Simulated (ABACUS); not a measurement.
NbRh: equation of state with PBE

The system is NbRh.

```
Rh Nb
1.0
     2.84200    0.00000    0.00000
     0.00000    2.84200    0.00000
     0.00000    0.00000    3.80900
Rh Nb
1 1
Direct
  0.50000 0.50000 0.50000
  0.00000 0.00000 0.00000
```

| Item | Value |
| --- | --- |
| Program | ABACUS 3.10.1 |
| Task | equation of state |
| Functional | PBE |
| Potentials or basis | PseudoDojo NC SR 0.4.1 PBE standard |
| Cutoff | 1211 eV |
| Density cutoff | 4844 eV |
| Basis | plane waves |
| k mesh | 9 × 9 × 7 |
| Occupations | fermi-dirac, width 0.05 eV |
| Spin | no spin polarisation |
| Radial cutoff of the potentials (pseudo_rcut) | 10 bohr |
| SCF threshold on the density | 1e-08 |
| Max SCF steps | 100 |
| Eigensolver | dav |
| Mixing | broyden |
| Mixing share | 0.7 |
| Symmetry key | 1 |

The equilibrium volume is 15.89 Å³/atom and the bulk modulus at fixed shape and positions is 221 GPa. The pressure derivative of the bulk modulus is 4.4.

Energy against volume, from the lowest point:
```tsv
volume (Å³/atom)	energy (meV/atom)
14.460	103.98
14.767	61.37
15.075	30.82
15.383	11.12
15.690	1.17
15.998	0.00
16.306	6.73
```

All runs of the series together: 2.3 min on 4 threads of AMD EPYC 7R43 64-Core Processor (Zen 3), with other jobs on the host.

Caveat: the cell was scaled at fixed shape and fractional positions, which overstates the stiffness of a crystal with free parameters, most of all of layers and chains.
